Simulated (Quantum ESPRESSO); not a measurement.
# AlP (F-43m) in Quantum ESPRESSO: settings compared

Aim: see how the results for AlP move with the level of theory and the settings. Levels: PBEsol, PBEsol+D3. Tasks: relaxation of cell and atoms.

All numbers are computed with Quantum ESPRESSO 7.5; they aren't measurements. Logs are shortened: lines on timing, memory, paths and dates and some standing lists are left out, and cuts for length are marked.

## 1. The structure

It takes space group F-43m (No. 216, cubic). The conventional cell has a = 5.451 Å, b = 5.451 Å, c = 5.451 Å, α = 90.00°, β = 90.00°, γ = 90.00°. P (site symmetry -43m) has 4 Al at 2.36 Å as nearest neighbours. Al (site symmetry -43m) has 4 P at 2.36 Å as nearest neighbours.

## 2. Relaxation of cell and atoms, PBEsol

The input, run.py:

```python
import numpy as np
from ase.calculators.espresso import Espresso, EspressoProfile
from ase.io import read

atoms = read('AlP.cif')

input_data = {
    'control': {'calculation': 'scf', 'prefix': 'pwscf', 'outdir': './tmp', 'tprnfor': True, 'tstress': True, 'disk_io': 'low'},
    'system': {'ecutwfc': 44.0, 'nbnd': 9, 'input_dft': 'pbesol', 'occupations': 'smearing', 'smearing': 'fd', 'degauss': 0.00367493},
    'electrons': {'conv_thr': 4e-10, 'electron_maxstep': 120, 'mixing_beta': 0.5},
}
pseudopotentials = {'Al': 'Al.upf', 'P': 'P.upf'}
profile = EspressoProfile(command='pw.x', pseudo_dir='pseudo')
dft = Espresso(profile=profile, input_data=input_data, pseudopotentials=pseudopotentials, kpts=(8, 8, 8), koffset=(0, 0, 0))
atoms.calc = dft

from ase.optimize import BFGS
from ase.filters import FrechetCellFilter
done = BFGS(FrechetCellFilter(atoms), trajectory='opt.traj').run(fmax=0.02, steps=30)
print('converged', done)
print('cell (A)', np.round(atoms.cell.cellpar(), 5))
print(f'energy {atoms.get_potential_energy():.8f} eV')
print('forces (eV/A)')
print(np.round(atoms.get_forces(), 6))
print('stress (eV/A^3, Voigt)')
print(np.round(atoms.get_stress(), 8))
print(f'Fermi level {dft.get_fermi_level():.4f} eV')
```

The input, AlP.cif:

```cif
data_AlP
_cell_length_a 3.85443906
_cell_length_b 3.85443906
_cell_length_c 3.85443906
_cell_angle_alpha 60.00000000
_cell_angle_beta 60.00000000
_cell_angle_gamma 60.00000000
_space_group_name_H-M_alt 'P1'
_space_group_name_Hall 'P 1'
_space_group_IT_number 1
loop_
_space_group_symop_operation_xyz
'x,y,z'
loop_
_atom_site_label
_atom_site_type_symbol
_atom_site_symmetry_multiplicity
_atom_site_Wyckoff_symbol
_atom_site_fract_x
_atom_site_fract_y
_atom_site_fract_z
_atom_site_occupancy
P1 P 1 a 0.7500000000 0.7500000000 0.7500000000 1
Al1 Al 1 a 0.0000000000 0.0000000000 0.0000000000 1
```

Potentials or basis: PseudoDojo 0.4.1 SR PBE standard.

Started as:

```sh
$ OMP_NUM_THREADS=1 python run.py
```

Standard output:

```text
Step          Energy          fmax
BFGS:    0     -252.163117        0.191244
BFGS:    1     -252.164495        0.144582
BFGS:    2     -252.166364        0.002590
converged True
cell (A) [ 3.87608  3.87608  3.87608 60.      60.      60.     ]
energy -252.16636432 eV
forces (eV/A)
[[ 0.e+00  0.e+00  4.e-06]
 [ 0.e+00  0.e+00 -4.e-06]]
stress (eV/A^3, Voigt)
[-0.00012579 -0.00012579 -0.00012579  0.          0.          0.        ]
Fermi level 5.6328 eV
```

espresso.pwi:

```text
&CONTROL
   calculation      = 'scf'
   tstress          = .true.
   tprnfor          = .true.
   outdir           = './tmp'
   prefix           = 'pwscf'
   disk_io          = 'low'
   pseudo_dir       = 'pseudo'
/
&SYSTEM
   nbnd             = 9
   ecutwfc          = 44.0
   occupations      = 'smearing'
   degauss          = 0.00367493
   smearing         = 'fd'
   input_dft        = 'pbesol'
   ntyp             = 2
   nat              = 2
   ibrav            = 0
/
&ELECTRONS
   electron_maxstep = 120
   conv_thr         = 4e-10
   mixing_beta      = 0.5
/
&IONS
/
&CELL
/
&FCP
/
&RISM
/
ATOMIC_SPECIES
P 30.973761998 P.upf
Al 26.9815385 Al.upf

K_POINTS automatic
8 8 8  0 0 0

CELL_PARAMETERS angstrom
3.87607921448852 0.00000000000000 0.00000000000000
1.93803960724426 3.35678306682789 0.00000000000000
1.93803960724426 1.11892768894263 3.16480542603490

ATOMIC_POSITIONS angstrom
P 5.8141188217 3.3567830668 2.3736040721  
Al -0.0000000000 0.0000000000 -0.0000000025
```

espresso.pwo:

```text
This program is part of the open-source Quantum ESPRESSO suite
     for quantum simulation of materials; please cite
         "P. Giannozzi et al., J. Phys.:Condens. Matter 21 395502 (2009);
         "P. Giannozzi et al., J. Phys.:Condens. Matter 29 465901 (2017);
         "P. Giannozzi et al., J. Chem. Phys. 152 154105 (2020);
     in publications or presentations arising from this work. More details at

Warning: card &CELL ignored
Warning: card &FCP ignored
Warning: card &RISM ignored

     IMPORTANT: XC functional enforced from input :
     Exchange-correlation= PBESOL
                           (   1   4  10   8   0   0   0)
     Any further DFT definition will be discarded
     Please, verify this is what you really want

     Message from routine setup:
     using ibrav=0 with symmetry is DISCOURAGED, use correct ibrav instead

     G-vector sticks info
     --------------------
     sticks:   dense  smooth     PW     G-vecs:    dense   smooth      PW
     Sum         649     649    199                10969    10969    1917

     Using Slab Decomposition

     bravais-lattice index     =            0
     lattice parameter (alat)  =       7.3247  a.u.
     unit-cell volume          =     277.8814 (a.u.)^3
     number of atoms/cell      =            2
     number of atomic types    =            2
     number of electrons       =         8.00
     number of Kohn-Sham states=            9
     kinetic-energy cutoff     =      44.0000  Ry
     charge density cutoff     =     176.0000  Ry
     scf convergence threshold =      4.0E-10
     mixing beta               =       0.5000
     number of iterations used =            8  plain     mixing
     Exchange-correlation= PBESOL
                           (   1   4  10   8   0   0   0)

     celldm(1)=   7.324728  celldm(2)=   0.000000  celldm(3)=   0.000000
     celldm(4)=   0.000000  celldm(5)=   0.000000  celldm(6)=   0.000000

     crystal axes: (cart. coord. in units of alat)
               a(1) = (   1.000000   0.000000   0.000000 )
               a(2) = (   0.500000   0.866025   0.000000 )
               a(3) = (   0.500000   0.288675   0.816497 )

     reciprocal axes: (cart. coord. in units 2 pi/alat)
               b(1) = (  1.000000 -0.577350 -0.408248 )
               b(2) = (  0.000000  1.154701 -0.408248 )
               b(3) = (  0.000000  0.000000  1.224745 )

     PseudoPot. # 1 for P  read from file:
     P.upf
     Pseudo is Norm-conserving + core correction, Zval =  5.0
     Generated using ONCVPSP code by D. R. Hamann
     Using radial grid of 1298 points,  6 beta functions with:
                l(1) =   0
                l(2) =   0
                l(3) =   1
                l(4) =   1
                l(5) =   2
                l(6) =   2

     PseudoPot. # 2 for Al read from file:
     Al.upf
     Pseudo is Norm-conserving + core correction, Zval =  3.0
     Generated using ONCVPSP code by D. R. Hamann
     Using radial grid of 1876 points,  6 beta functions with:
                l(1) =   0
                l(2) =   0
                l(3) =   1
                l(4) =   1
                l(5) =   2
                l(6) =   2

     atomic species   valence    mass     pseudopotential
     P                 5.00    30.97376     P ( 1.00)
     Al                3.00    26.98154     Al( 1.00)

      6 Sym. Ops. (no inversion) found

   Cartesian axes

     site n.     atom                  positions (alat units)
         1        P      tau(   1) = (   1.5000000   0.8660254   0.6123724  )
         2        Al     tau(   2) = (  -0.0000000   0.0000000  -0.0000000  )

     number of k points=    65  Fermi-Dirac smearing, width (Ry)=  0.0037
                       cart. coord. in units 2pi/alat
        k(    1) = (   0.0000000   0.0000000   0.0000000), wk =   0.0039062
        k(    2) = (   0.0000000   0.0000000   0.1530931), wk =   0.0078125
        k(    3) = (   0.0000000   0.0000000   0.3061862), wk =   0.0078125
        k(    4) = (   0.0000000   0.0000000   0.4592793), wk =   0.0078125
        k(    5) = (   0.0000000   0.0000000  -0.6123724), wk =   0.0039062
        k(    6) = (   0.0000000   0.1443376  -0.0510310), wk =   0.0234375
[... 57 lines left out ...]
        k(   64) = (   0.2500000  -0.5773503  -0.5613414), wk =   0.0468750
        k(   65) = (   0.2500000  -0.5773503  -0.4082483), wk =   0.0234375

     Dense  grid:    10969 G-vectors     FFT dimensions: (  32,  32,  32)

     Initial potential from superposition of free atoms

     starting charge       7.9974, renormalised to       8.0000
     Starting wfcs are    8 randomized atomic wfcs +    1 random wfcs

     Self-consistent Calculation

     iteration #  1     ecut=    44.00 Ry     beta= 0.50
     Davidson diagonalization with overlap
     ethr =  1.00E-02,  avg # of iterations =  7.0

     total energy              =     -18.52119509 Ry
     estimated scf accuracy    <       0.08458788 Ry

     iteration #  2     ecut=    44.00 Ry     beta= 0.50
     Davidson diagonalization with overlap
     ethr =  1.06E-03,  avg # of iterations =  1.8

     total energy              =     -18.53363670 Ry
     estimated scf accuracy    <       0.00660784 Ry

     iteration #  3     ecut=    44.00 Ry     beta= 0.50
     Davidson diagonalization with overlap
     ethr =  8.26E-05,  avg # of iterations =  4.2

     total energy              =     -18.53381003 Ry
     estimated scf accuracy    <       0.00118893 Ry

     iteration #  4     ecut=    44.00 Ry     beta= 0.50
     Davidson diagonalization with overlap
     ethr =  1.49E-05,  avg # of iterations =  3.2

     total energy              =     -18.53387891 Ry
     estimated scf accuracy    <       0.00000923 Ry

     iteration #  5     ecut=    44.00 Ry     beta= 0.50
     Davidson diagonalization with overlap
     ethr =  1.15E-07,  avg # of iterations =  3.8

     total energy              =     -18.53388704 Ry
     estimated scf accuracy    <       0.00000297 Ry

     iteration #  6     ecut=    44.00 Ry     beta= 0.50
     Davidson diagonalization with overlap
     ethr =  3.72E-08,  avg # of iterations =  1.3

     total energy              =     -18.53388751 Ry
     estimated scf accuracy    <       0.00000002 Ry

     iteration #  7     ecut=    44.00 Ry     beta= 0.50
     Davidson diagonalization with overlap
     ethr =  2.31E-10,  avg # of iterations =  4.0

     total energy              =     -18.53388755 Ry
     estimated scf accuracy    <       0.00000003 Ry

     iteration #  8     ecut=    44.00 Ry     beta= 0.50
     Davidson diagonalization with overlap
     ethr =  2.31E-10,  avg # of iterations =  2.0

     End of self-consistent calculation

          k = 0.0000 0.0000 0.0000 (  1363 PWs)   bands (ev):

    -6.5757   4.9042   4.9042   4.9042   7.9713   9.3832   9.3832   9.3832
    13.6524

          k = 0.0000 0.0000 0.1531 (  1384 PWs)   bands (ev):

    -6.4044   3.6589   4.7554   4.7554   8.4373   9.6650   9.6650   9.8639
    13.1499

          k = 0.0000 0.0000 0.3062 (  1375 PWs)   bands (ev):

    -5.9223   1.7070   4.4609   4.4609   8.0805   9.9647   9.9647  11.6523
    13.1202

          k = 0.0000 0.0000 0.4593 (  1371 PWs)   bands (ev):

    -5.2740   0.0703   4.2260   4.2260   7.7058   9.7715   9.7715  12.8460
    14.5012

          k = 0.0000 0.0000-0.6124 (  1380 PWs)   bands (ev):

    -4.9063  -0.6388   4.1409   4.1409   7.5705   9.6279   9.6279  12.9348
    16.4695

          k = 0.0000 0.1443-0.0510 (  1384 PWs)   bands (ev):

    -6.4044   3.6589   4.7554   4.7554   8.4373   9.6650   9.6650   9.8639
    13.1499

          k = 0.0000 0.1443 0.1021 (  1387 PWs)   bands (ev):

    -6.3470   3.7665   4.4291   4.4291   8.7552   9.1001  10.1674  10.1674
    12.2180

          k = 0.0000 0.1443 0.2552 (  1358 PWs)   bands (ev):

    -5.9661   2.2637   4.0603   4.1253   8.5193   9.5401  10.5692  10.7526
    12.6051

          k = 0.0000 0.1443 0.4082 (  1382 PWs)   bands (ev):

    -5.3572   0.6085   3.6787   3.8521   8.2849   9.6799  10.6476  11.2149
    14.2753
[... 251 lines left out ...]
          k = 0.2500-0.7217-0.2041 (  1384 PWs)   bands (ev):

    -4.2005  -0.0137   1.7128   2.0665   9.1051  10.7377  10.9270  11.1350
    15.9955

          k = 0.2500-0.5774 0.0510 (  1368 PWs)   bands (ev):

    -4.5611  -0.1088   1.7906   3.6180   7.9034  10.9176  11.5111  12.4339
    14.1592

          k = 0.2500-0.5774 0.2041 (  1374 PWs)   bands (ev):

    -4.5960  -0.2764   2.2914   3.4120   8.7391   9.3075  11.6805  12.4732
    13.7529

          k = 0.2500-0.5774 0.5103 (  1367 PWs)   bands (ev):

    -4.4618   0.0816   1.5437   3.0598   8.6376  10.3991  11.0274  12.7295
    13.8611

          k = 0.2500-0.5774-0.5613 (  1372 PWs)   bands (ev):

    -4.3389  -0.0511   1.6979   2.7328   8.1729  10.0396  11.2765  13.1468
    14.3258

          k = 0.2500-0.5774-0.4082 (  1360 PWs)   bands (ev):

    -4.2802  -0.1219   1.4605   3.1673   7.2085   9.9019  13.2385  13.5004
    14.0690

     the Fermi energy is     5.6328 ev

!    total energy              =     -18.53388755 Ry
     estimated scf accuracy    <          4.0E-10 Ry
     smearing contrib. (-TS)   =      -0.00000000 Ry
     internal energy E=F+TS    =     -18.53388755 Ry

     The total energy is F=E-TS. E is the sum of the following terms:
     one-electron contribution =       3.24575249 Ry
     hartree contribution      =       1.82366871 Ry
     xc contribution           =      -6.23212601 Ry
     ewald contribution        =     -17.37118274 Ry

     convergence has been achieved in   8 iterations

     Forces acting on atoms (cartesian axes, Ry/au):

     atom    1 type  1   force =     0.00000000    0.00000000    0.00000015
     atom    2 type  2   force =     0.00000000    0.00000000   -0.00000015

     Total force =     0.000000     Total SCF correction =     0.000000
     SCF correction compared to forces is large: reduce conv_thr to get better values

     Computing stress (Cartesian axis) and pressure

          total   stress  (Ry/bohr**3)                   (kbar)     P=        0.20
   0.00000137  -0.00000000  -0.00000000            0.20       -0.00       -0.00
   0.00000000   0.00000137  -0.00000000            0.00        0.20       -0.00
  -0.00000000   0.00000000   0.00000137           -0.00        0.00        0.20

=------------------------------------------------------------------------------=
   JOB DONE.
=------------------------------------------------------------------------------=
```

It took 28 s on 1 thread of Arm Neoverse V1, shared host; peak memory 0.08 GiB.

Results:

| Property | Result |
| --- | --- |
| Free energy | -252.1664 eV |
| Relaxed volume | 20.59 Å³/atom |
| Relaxed cell | a = 3.876 Å, b = 3.876 Å, c = 3.876 Å, α = 60.00°, β = 60.00°, γ = 60.00° |
| Space group after relaxing (to 0.05 Å) | F-43m (No. 216) |
| Energy gained by relaxing | 1.6 meV/atom |
| Ionic steps | 3 |
| Pressure after relaxing | 0.0 GPa |
| Band gap on the k mesh | 1.44 eV, indirect (least direct gap 3.07 eV) |

Step by step:
```csv
step,energy change (eV),largest force (eV/Å),pressure (GPa),volume (Å³)
1,0.0000,0.0000,1.51,40.49
2,-0.0014,0.0000,1.14,40.66
3,-0.0032,0.0000,0.02,41.18
```

Final structure:
```
P Al
1.0
     3.87608    0.00000    0.00000
     1.93804    3.35678    0.00000
     1.93804    1.11893    3.16481
P Al
1 1
Cartesian
  5.8141 3.3568 2.3736
  0.0000 0.0000 0.0000
```

Caveat: the potentials were made for another functional, which shifts forces and pressure.

## 3. Relaxation of cell and atoms, PBEsol+D3

Edit run.py of step 2 so:

```diff
@@ -8,3 +8,3 @@
     'control': {'calculation': 'scf', 'prefix': 'pwscf', 'outdir': './tmp', 'tprnfor': True, 'tstress': True, 'disk_io': 'low'},
-    'system': {'ecutwfc': 44.0, 'nbnd': 9, 'input_dft': 'pbesol', 'occupations': 'smearing', 'smearing': 'fd', 'degauss': 0.00367493},
+    'system': {'ecutwfc': 44.0, 'nbnd': 9, 'input_dft': 'pbesol', 'occupations': 'smearing', 'smearing': 'fd', 'degauss': 0.00367493, 'vdw_corr': 'grimme-d3', 'dftd3_version': 3},
     'electrons': {'conv_thr': 4e-10, 'electron_maxstep': 120, 'mixing_beta': 0.5},
@@ -16,5 +16,5 @@
 
-from ase.optimize import BFGS
+from ase.optimize import LBFGS
 from ase.filters import FrechetCellFilter
-done = BFGS(FrechetCellFilter(atoms), trajectory='opt.traj').run(fmax=0.02, steps=30)
+done = LBFGS(FrechetCellFilter(atoms), trajectory='opt.traj').run(fmax=0.02, steps=30)
 print('converged', done)
```

AlP.cif is that of step 2.

Potentials or basis: PseudoDojo 0.4.1 SR PBE standard.

Started as:

```sh
$ OMP_NUM_THREADS=1 python run.py
```

It took 30 s on 1 thread of Arm Neoverse V1, shared host; peak memory 0.09 GiB.

The run converged. Its results:

| Item | Value |
| --- | --- |
| Free energy | -252.4181 eV |
| Relaxed volume | 20.36 Å³/atom |
| Relaxed cell | a = 3.862 Å, b = 3.862 Å, c = 3.862 Å, α = 60.00°, β = 60.00°, γ = 60.00° |
| Space group after relaxing (to 0.05 Å) | F-43m (No. 216) |
| Energy gained by relaxing | 0.2 meV/atom |
| Ionic steps | 3 |
| Pressure after relaxing | 0.0 GPa |
| Band gap on the k mesh | 1.42 eV, indirect (least direct gap 3.16 eV) |

Step by step:
```
step  energy change (eV)  largest force (eV/Å)  pressure (GPa)  volume (Å³)
   1              0.0000                0.0000            0.49        40.49
   2             -0.0001                0.0000            0.37        40.55
   3             -0.0003                0.0000            0.00        40.72
```

Final structure:
```yaml
crystal:
  lattice:
    - [3.86153, 0.00000, 0.00000]
    - [1.93077, 3.34418, 0.00000]
    - [1.93077, 1.11473, 3.15293]
  atoms:
    - { symbol: P, position: [0.75000, 0.75000, 0.75000] }
    - { symbol: Al, position: [0.00000, 0.00000, 0.00000] }
```

Levels at points of the mesh, in eV from the valence-band top:
| k point | band 1 | band 2 | band 3 | band 4 | band 5 | band 6 | band 7 | band 8 | band 9 |
| --- | --- | --- | --- | --- | --- | --- | --- | --- | --- |
| (0.00, 0.00, 0.00) | -11.54 | 0.00 | 0.00 | 0.00 | 3.16 | 4.49 | 4.49 | 4.49 | 8.76 |
| (0.00, 0.00, -0.50) | -9.85 | -5.59 | -0.77 | -0.77 | 2.71 | 4.73 | 4.73 | 8.06 | 11.66 |
| (0.00, -0.50, 0.00) | -9.85 | -5.59 | -0.77 | -0.77 | 2.71 | 4.73 | 4.73 | 8.06 | 11.66 |
| (0.00, -0.50, -0.50) | -9.18 | -5.35 | -2.13 | -2.13 | 1.42 | 2.35 | 10.97 | 10.97 | 11.92 |

Caveat: the potentials were made for another functional, which shifts forces and pressure. A hybrid or GW would open this gap; PBEsol tends to underestimate it.
